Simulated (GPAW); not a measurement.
## ErSe in GPAW: convergence with k mesh

Input of the first run (k mesh 2 × 2 × 2); the others differ in this setting and in those tied to it:

run.py

```python
from ase.dft.bandgap import bandgap
from ase.io import read, write
from ase.units import GPa
from gpaw import GPAW, PW

atoms = read('POSCAR')
atoms.set_initial_magnetic_moments([3.0, 0.0])

calc = GPAW(mode=PW(800),
            xc='PBE',
            kpts={'size': (2, 2, 2), 'gamma': True},
            occupations={'name': 'fermi-dirac', 'width': 0.05},
            nbands=28,
            convergence={'density': 1e-05, 'energy': 1e-05},
            maxiter=100,
            txt='gpaw.txt')
atoms.calc = calc
energy = atoms.get_potential_energy()
forces = atoms.get_forces()
stress = atoms.get_stress()
calc.write('gs.gpw')
write('result.traj', atoms)
print(f'Energy: {energy:.6f} eV')
print('Forces (eV/A):')
print(forces.round(4))
print('Stress (GPa):', (stress / GPa).round(3))
print('Moments:', calc.get_magnetic_moments().round(3))
print('Fermi level:', round(calc.get_fermi_level(), 4), 'eV')
print(f'Gap: {bandgap(calc)[0]:.4f} eV, direct: {bandgap(calc, direct=True)[0]:.4f} eV')
```

The input POSCAR:

```
ErSe
1.0
    0.0000000000      2.8374238448      2.8374238448
    2.8374238448      0.0000000000      2.8374238448
    2.8374238448      2.8374238448      0.0000000000
Er Se
1 1
Direct
    0.0000000000      0.0000000000      0.0000000000
    0.5000000000      0.5000000000      0.5000000000
```

Potentials or basis: GPAW PAW data sets (gpaw-data 1.2.1), pw.

Run with:

```sh
$ OMP_NUM_THREADS=1 python run.py
```

The cell comes from a database or a generator and needn't be the stable form of this composition.

Hardware: 1 thread of Arm Neoverse V1, on a shared host.

```tsv
k mesh	energy less the tightest run, at zero smearing (meV/atom)	pressure (GPa)	largest site moment (μB)	SCF cycles	CPU time (s)	peak memory (GiB)
2 × 2 × 2	289.38	5.81	2.54	19	27	0.19
3 × 3 × 3	6.48	5.55	2.41	16	28	0.2
4 × 4 × 4	-0.85	6.18	2.31	18	51	0.2
5 × 5 × 5	1.24	6.54	2.24	17	58	0.21
6 × 6 × 6	2.74	6.40	2.27	20	100	0.23
7 × 7 × 7	1.21	6.31	2.28	17	110	0.24
9 × 9 × 9	0.99	6.38	2.27	16	160	0.28
11 × 11 × 11	0.00	6.36	2.27	18	290	0.34
```

Against the tightest run, the energy stays within 1 meV/atom from 9 × 9 × 9 on; the pressure stays within 0.1 GPa from 6 × 6 × 6 on; the largest site moment stays within 0.02 μB from 6 × 6 × 6 on. Meshes of other sizes hit other points, so gaps and Fermi surfaces needn't settle smoothly. The tightest run that finished is the yardstick and may itself not be fully converged.

Caveat, for the tightest run too: one-centre terms of the f shell are cut off; the magnetic or orbital state may not be the lowest; spin-orbit coupling is left out, which moves the levels of the heavy elements; without U or exact exchange the f levels are misplaced, which can close gaps and shift moments and volumes. The state reached can hang on the start; a lower one may exist.
